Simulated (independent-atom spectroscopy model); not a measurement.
Calculated for a thin film: kinematic factor at the mean atomic weight, Rutherford cross section in the laboratory frame with L'Ecuyer screening, area = atoms × cross section. Energy loss, isotope splitting and nuclear resonances are left out, resolution is ideal, and atoms about as light as the ion give no peak. Conditions: 1.5 MeV ⁴He ions, scattering angle 160°.

Task: Which composition gives this spectrum?

| energy (keV) | relative intensity |
| --- | --- |
| 556 | 1.7 |
| 966 | 4.2 |
| 1306 | 33.8 |
| 1393 | 100.0 |

In this model the signal per atom, relative to the largest, is 0.00842 for the peak at 556, 0.0419 for the peak at 966, 0.338 for the peak at 1306, 1.00 for the peak at 1393.

A. Cd₂Bi₂ClO₂
B. CdBi₈Cl₁₀O₈
C. CdBiClO₂
D. Cd₂Bi₂ClO₄

Result: C. Assignments: 556 O, 966 Cl, 1306 Cd, 1393 Bi. Intensity over signal per atom gives O 1.7/0.00842 ≈ 200, Cl 4.2/0.0419 ≈ 100, Cd 33.8/0.338 ≈ 100, Bi 100.0/1.00 ≈ 100, in the ratio 2 : 1 : 1 : 1.
